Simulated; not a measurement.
Te2Au:

```
Au Te
1.0
     3.59735   -2.20730    0.00000
     3.59735    2.20730    0.00000
    -0.00336    0.00000    5.07030
Au Te
1 2
Direct
  0.00000 0.00000 0.00000
  0.31065 0.31065 0.71167
  0.68935 0.68935 0.28833
```

- Program: an electronic-structure code
- Task: relaxation of cell and atoms
- Functional: PBEsol
- Dispersion: D3(BJ)
- Potentials or basis: built-in PAW
- Cutoff: 420 eV (not typed: the program's choice for these potentials)
- k mesh: 7 × 7 × 5
- Occupations: fermi-dirac, width 0.05 eV
- Spin: no spin polarisation

At the start: volume 26.84 Å³/atom.

Problem. How do energy, volume and symmetry change on relaxing?

Solution. It ends after 9 steps and the volume is 24.39 Å³/atom (-9.1 %); space group C2/m (No. 12, to 0.05 Å).

Step by step:
| step | energy change (eV) | largest force (eV/Å) | volume (Å³) |
| --- | --- | --- | --- |
| 1 | 0.0000 | 0.1302 | 80.52 |
| 2 | -0.1490 | 0.4538 | 72.23 |
| 3 | -0.2003 | 0.2301 | 72.89 |
| 4 | -0.2047 | 0.3097 | 73.59 |
| 5 | -0.2159 | 0.0186 | 72.99 |
| 6 | -0.2161 | 0.0144 | 73.20 |
| 7 | -0.2163 | 0.0074 | 73.18 |
| 8 | -0.2163 | 0.0014 | 73.16 |
| 9 | -0.2146 | 0.0009 | 73.16 |

Final structure:
```cif
data_structure
_symmetry_space_group_name_H-M 'P 1'
_symmetry_Int_Tables_number 1
_cell_length_a 4.1021
_cell_length_b 4.1021
_cell_length_c 5.0272
_cell_angle_alpha 89.657
_cell_angle_beta 89.657
_cell_angle_gamma 59.858
_cell_volume 73.16
loop_
_atom_site_label
_atom_site_type_symbol
_atom_site_fract_x
_atom_site_fract_y
_atom_site_fract_z
_atom_site_occupancy
Au1 Au 0.00000 0.00000 0.00000 1
Te1 Te 0.32891 0.32891 0.70805 1
Te2 Te 0.67109 0.67109 0.29195 1
```

Caveat: the plane-wave basis is chosen anew once the cell has moved, so the energies of steps on either side of that aren't comparable; pairwise dispersion overbinds metals, which lowers pressure and volume; the PAW data sets come from PBE, with cores solved anew for the run's functional, which leaves a small shift of forces and pressure.

Timing: the PBEsol+D3(BJ) cell relaxation behind this (3 atoms in its input) took 38 s (wall time) on 2 threads of Arm Neoverse V2, with a peak memory of 0.46 GiB. The command was `dft run input.yaml --threads 2 --pin off --max-ram 5632MiB --backend cpu --events-out ev --progress --plain --runs-dir out`. The host was shared, so the time is rough. The program was a development build.
